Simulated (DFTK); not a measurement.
# SnSe2 (P-3m1) in DFTK: notebook, part 2 of 2

DFTK 0.8.2. The steps go on from the part before.

**5. Equation of state, RPBE**

run.jl reads:

```julia
using DFTK
using PseudoPotentialData
using Unitful, UnitfulAtomic
using LinearAlgebra, Printf
using AtomsBase
include("save.jl")
disable_threading()

cell = [[3.811, 0.0, 0.0],
        [-1.9055, 3.3004228138, 0.0],
        [0.0, 0.0, 6.136]]u"Å"
system = periodic_system([:Sn => [0.0, 0.0, 0.0],
                          :Se => [0.6666666667, 0.3333333333, 0.751],
                          :Se => [0.3333333333, 0.6666666667, 0.249]],
                         cell; fractional=true)
lattice   = austrip.(hcat(cell_vectors(system)...))
symbols   = atomic_symbol(system, :) .|> Symbol
positions = [lattice \ austrip.(position(system, i)) for i in 1:length(system)]
pseudopotentials = Dict(:Se => "Se.upf", :Sn => "Sn.upf")
elements = Dict(s => ElementPsp(s, pseudopotentials; rcut=10.0) for s in unique(symbols))
atoms    = [elements[s] for s in symbols]

build_model(lattice, positions; symmetries=true) =
    model_DFT(lattice, atoms, positions;
              functionals=[:gga_x_rpbe, :gga_c_pbe],
              temperature=austrip(0.05u"eV"),
              smearing=Smearing.FermiDirac(),
              symmetries)
Ecut  = 35.0  # hartree
kgrid = [5, 5, 3]
tol   = 1e-6
to_GPa = ustrip(uconvert(u"GPa", 1u"hartree/bohr^3"))

results["points"] = []
for scale in [0.94, 0.96, 0.98, 1.0, 1.02, 1.04, 1.06]
    println("\n=== scale = ", scale)
    model = build_model(cbrt(scale) * lattice, positions)
    basis = PlaneWaveBasis(model; Ecut, kgrid)
    t0 = time()
    scfres = self_consistent_field(basis;
                                   tol,
                                   nbandsalg=AdaptiveBands(model; n_bands_converge=18))
    seconds = time() - t0
    @printf "SCF: %d iterations, %.1f s\n" scfres.n_iter seconds
    forces = compute_forces_cart(scfres)
    stress = compute_stresses_cart(scfres)
    @printf "V = %.5f Å^3  F = %.8f Ha  max force = %.5f eV/Å  p = %.4f GPa\n" ustrip(auconvert(u"Å^3", model.unit_cell_volume)) scfres.energies.total ustrip(auconvert(u"eV/Å", maximum(norm, forces))) (-tr(stress) / 3 * to_GPa)
    push!(results["points"], save_scf!(scfres; forces, stress, d=Dict{String,Any}("seconds" => seconds, "n_matvec" => get(scfres, :n_matvec, 0))))
end

# third-order Birch-Murnaghan fit in x = V^(-2/3)
V = [0.94, 0.96, 0.98, 1.0, 1.02, 1.04, 1.06] * abs(det(lattice))
E = [p["total"] for p in results["points"]]
x = V .^ (-2 / 3)
c = [x .^ 0 x x .^ 2 x .^ 3] \ E
Δ = c[3]^2 - 3c[2] * c[4]
if Δ > 0
    x0 = (-c[3] + sqrt(Δ)) / 3c[4]
    B0 = 4 / 9 * x0^(7 / 2) * (2c[3] + 6c[4] * x0)
    @printf "V0 = %.4f Å^3  B0 = %.2f GPa\n" ustrip(auconvert(u"Å^3", x0^(-3 / 2))) B0 * to_GPa
end
```

Potentials or basis: SG15 1.2 (PBE).

Started as:

```sh
$ julia --threads=1 run.jl  # save.jl only writes the numbers to a file and isn't shown; printed stress counts tension as positive
```

Log:

```text
=== scale = 0.94
n     Energy            log10(ΔE)   log10(Δρ)   Diag
---   ---------------   ---------   ---------   ----
  1   -79.26724582790                   -0.93    5.6
  2   -79.29486686835       -1.56       -1.47    1.1
  3   -79.29625856532       -2.86       -2.03    2.6
  4   -79.29639564520       -3.86       -2.90    2.0
  5   -79.29639972935       -5.39       -3.39    3.0
  6   -79.29639984037       -6.95       -4.00    1.8
  7   -79.29639985961       -7.72       -4.73    2.3
  8   -79.29639986002       -9.39       -5.45    2.7
  9   -79.29639986004      -10.70       -6.18    3.2
SCF: 9 iterations
V = 72.54738 Å^3  F = -79.29639986 Ha  max force = 1.48009 eV/Å  p = 13.4755 GPa

=== scale = 0.96
n     Energy            log10(ΔE)   log10(Δρ)   Diag
---   ---------------   ---------   ---------   ----
  1   -79.27080030097                   -0.93    5.6
[... 45 further cycles ...]
  1   -79.27867527795                   -0.94    5.6
  2   -79.31120923237       -1.49       -1.46    1.1
  3   -79.31274040096       -2.81       -1.99    2.6
  4   -79.31290155912       -3.79       -2.73    2.0
  5   -79.31290568074       -5.38       -3.20    2.8
  6   -79.31290583972       -6.80       -3.89    1.6
  7   -79.31290587967       -7.40       -4.38    2.7
  8   -79.31290588063       -9.01       -5.04    1.9
  9   -79.31290588090       -9.57       -5.68    2.3
 10   -79.31290588091      -11.38       -6.34    2.3
SCF: 10 iterations
V = 81.80875 Å^3  F = -79.31290588 Ha  max force = 0.25660 eV/Å  p = 3.1420 GPa
V0 = 86.3473 Å^3  B0 = 51.14 GPa
```

Results:

```
Equilibrium volume                        : 28.78 Å³/atom (rough: see the caveat)
Bulk modulus at fixed shape and positions : 51 GPa (rough)
```

Energy against volume, from the lowest point:
| volume (Å³/atom) | energy (meV/atom) |
| --- | --- |
| 24.182 | 149.72 |
| 24.697 | 110.04 |
| 25.212 | 77.05 |
| 25.726 | 50.15 |
| 26.241 | 28.71 |
| 26.755 | 12.15 |
| 27.270 | 0.00 |

Caveat: the k mesh is coarse (spacing up to 0.38 Å⁻¹), so the values aren't converged; the minimum lies near or beyond the end of the volumes run; the cell was scaled at fixed shape and fractional positions, which overstates the stiffness of a crystal with free parameters, most of all of layers and chains; the potentials were made for another functional, which shifts forces and pressure; this functional lacks dispersion, which binds the layers, so the pressure and a relaxed spacing across them are unreliable.

**6. Single point, RPBE, 24.18 Å³/atom (volume scaled by 0.94)**

run.jl is that of step 5.

Potentials or basis: SG15 1.2 (PBE).

Started as:

```sh
$ julia --threads=1 run.jl  # one pass of the loop, scale = 0.94; save.jl only writes the numbers to a file and isn't shown; printed stress counts tension as positive
```

Results (log left out):

```
Free energy            : -2157.7650 eV
Pressure               : 13.5 GPa
Largest force          : 1.480 eV/Å
Band gap on the k mesh : 0.90 eV, indirect (least direct gap 1.46 eV)
```

Caveat: the minimum lies near or beyond the end of the volumes run; the potentials were made for another functional, which shifts forces and pressure; spin-orbit coupling is left out, which moves the levels of the heavy elements; an odd mesh through Γ misses points on the zone boundary, where band edges often lie; this functional lacks dispersion, which binds the layers, so the pressure and a relaxed spacing across them are unreliable.

**7. Single point, RPBE, 24.70 Å³/atom (volume scaled by 0.96)**

run.jl is that of step 6.

Started as:

```sh
$ julia --threads=1 run.jl  # one pass of the loop, scale = 0.96; save.jl only writes the numbers to a file and isn't shown; printed stress counts tension as positive
```

The run converged. Its results:

```yaml
Free_energy: -2157.8840 eV
Pressure: 11.3 GPa
Largest_force: 1.233 eV/Å
Band_gap_on_the_k_mesh: 0.89 eV, indirect (least direct gap 1.36 eV)
```

Caveat: the minimum lies near or beyond the end of the volumes run; the potentials were made for another functional, which shifts forces and pressure; spin-orbit coupling is left out, which moves the levels of the heavy elements; an odd mesh through Γ misses points on the zone boundary, where band edges often lie; this functional lacks dispersion, which binds the layers, so the pressure and a relaxed spacing across them are unreliable.

**8. Single point, RPBE, 25.21 Å³/atom (volume scaled by 0.98)**

run.jl is that of step 7.

Started as:

```sh
$ julia --threads=1 run.jl  # one pass of the loop, scale = 0.98; save.jl only writes the numbers to a file and isn't shown; printed stress counts tension as positive
```

It converged, with:

* Free energy: -2157.9830 eV
* Pressure: 9.3 GPa
* Largest force: 1.005 eV/Å
* Band gap on the k mesh: 0.87 eV, indirect (least direct gap 1.26 eV)

Caveat: the minimum lies near or beyond the end of the volumes run; the potentials were made for another functional, which shifts forces and pressure; spin-orbit coupling is left out, which moves the levels of the heavy elements; an odd mesh through Γ misses points on the zone boundary, where band edges often lie; this functional lacks dispersion, which binds the layers, so the pressure and a relaxed spacing across them are unreliable.

**9. Single point, RPBE, 25.73 Å³/atom**

run.jl is that of step 8.

Potentials or basis: SG15 1.2 (PBE).

Started as:

```sh
$ julia --threads=1 run.jl  # one pass of the loop, scale = 1.0; save.jl only writes the numbers to a file and isn't shown; printed stress counts tension as positive
```

It converged, with:

```yaml
Free_energy: -2158.0637 eV
Pressure: 7.5 GPa
Largest_force: 0.795 eV/Å
Band_gap_on_the_k_mesh: 0.85 eV, indirect (least direct gap 1.18 eV)
```

Caveat: the minimum lies near or beyond the end of the volumes run; the potentials were made for another functional, which shifts forces and pressure; spin-orbit coupling is left out, which moves the levels of the heavy elements; an odd mesh through Γ misses points on the zone boundary, where band edges often lie; this functional lacks dispersion, which binds the layers, so the pressure and a relaxed spacing across them are unreliable.

**10. Single point, RPBE, 26.24 Å³/atom (volume scaled by 1.02)**

run.jl is that of step 9.

Started as:

```sh
$ julia --threads=1 run.jl  # one pass of the loop, scale = 1.02; save.jl only writes the numbers to a file and isn't shown; printed stress counts tension as positive
```

It converged, with:

| Quantity | Value |
| --- | --- |
| Free energy | -2158.1280 eV |
| Pressure | 5.9 GPa |
| Largest force | 0.601 eV/Å |
| Band gap on the k mesh | 0.83 eV, indirect (least direct gap 1.09 eV) |

Caveat: the minimum lies near or beyond the end of the volumes run; the potentials were made for another functional, which shifts forces and pressure; spin-orbit coupling is left out, which moves the levels of the heavy elements; an odd mesh through Γ misses points on the zone boundary, where band edges often lie; this functional lacks dispersion, which binds the layers, so the pressure and a relaxed spacing across them are unreliable.

**11. Single point, RPBE, 26.76 Å³/atom (volume scaled by 1.04)**

run.jl is that of step 10.

Started as:

```sh
$ julia --threads=1 run.jl  # one pass of the loop, scale = 1.04; save.jl only writes the numbers to a file and isn't shown; printed stress counts tension as positive
```

It converged, with:

```yaml
Free_energy: -2158.1777 eV
Pressure: 4.4 GPa
Largest_force: 0.422 eV/Å
Band_gap_on_the_k_mesh: 0.82 eV, indirect (least direct gap 1.02 eV)
```

Caveat: the minimum lies near or beyond the end of the volumes run; the potentials were made for another functional, which shifts forces and pressure; spin-orbit coupling is left out, which moves the levels of the heavy elements; an odd mesh through Γ misses points on the zone boundary, where band edges often lie; this functional lacks dispersion, which binds the layers, so the pressure and a relaxed spacing across them are unreliable.

**12. Single point, RPBE, 27.27 Å³/atom (volume scaled by 1.06)**

run.jl is that of step 11.

Potentials or basis: SG15 1.2 (PBE).

Started as:

```sh
$ julia --threads=1 run.jl  # one pass of the loop, scale = 1.06; save.jl only writes the numbers to a file and isn't shown; printed stress counts tension as positive
```

It converged, with:

| Property | Result |
| --- | --- |
| Free energy | -2158.2141 eV |
| Pressure | 3.1 GPa |
| Largest force | 0.257 eV/Å |
| Band gap on the k mesh | 0.80 eV, indirect (least direct gap 0.95 eV) |

Caveat: the minimum lies near or beyond the end of the volumes run; the potentials were made for another functional, which shifts forces and pressure; spin-orbit coupling is left out, which moves the levels of the heavy elements; an odd mesh through Γ misses points on the zone boundary, where band edges often lie; this functional lacks dispersion, which binds the layers, so the pressure and a relaxed spacing across them are unreliable.

**13. The reference run**

An earlier run on the cell as given: functional PBE; potentials or basis dojo.nc.sr.pbe.v0_4_1.standard.upf (PBE); cutoff 1170 eV; k mesh 8 × 8 × 5; occupations fermi-dirac, width 0.05 eV; no spin polarisation.

- Pressure: 5.7 GPa
- Largest force: 0.817 eV/Å
- Band gap on the k mesh: 0.79 eV, indirect (least direct gap 1.06 eV)

**14. The runs side by side**

```csv
task,level,potentials or basis,k mesh,cutoff (eV),valence electrons,SCF solver,mesh quality,gap on the mesh (eV),pressure (GPa),largest force (eV/Å)
equation of state,AM05,"cp2k.nc.sr.pbe.v0_1.semicore.gth (PBE, GTH)",6 × 6 × 4,599,"Se 6, Sn 4",-,not flagged,-,-,-
equation of state,r2SCAN,"cp2k.nc.sr.pbe.v0_1.semicore.gth (PBE, GTH)",5 × 5 × 3,789,"Se 6, Sn 4",-,coarse,-,-,-
band structure,TASK,SG15 1.2 (PBE),5 × 5 × 3,1225,"Se 6, Sn 14",ScfAndersonSolver,not flagged,0.95,8.5,0.48
equation of state,RPBE,SG15 1.2 (PBE),5 × 5 × 3,952,"Se 6, Sn 14",-,coarse,-,-,-
single point,PBE,dojo.nc.sr.pbe.v0_4_1.standard.upf (PBE),8 × 8 × 5,1170,"Se 16, Sn 14",-,not flagged,0.79,5.7,0.82
```

Alike in all rows: no spin polarisation; cell as given; smearing fermi-dirac 0.05 eV.

Caveats: some runs use coarse meshes; the potentials were made for another functional, which shifts forces and pressure (some runs); the minimum lies near or beyond the end of the volumes run (some runs); the cell was scaled at fixed shape and fractional positions, which overstates the stiffness of a crystal with free parameters, most of all of layers and chains (some runs); this functional lacks dispersion, which binds the layers, so the pressure and a relaxed spacing across them are unreliable (some runs); GTH potentials come without recommended cutoffs, and this one wasn't checked for convergence (some runs); spin-orbit coupling is left out, which moves the levels of the heavy elements (some runs); the program warned that the kinetic-energy density falls under its von Weizsäcker bound, which can give unphysical results (some runs).

Absolute energies hang on the potentials; compare differences alone.
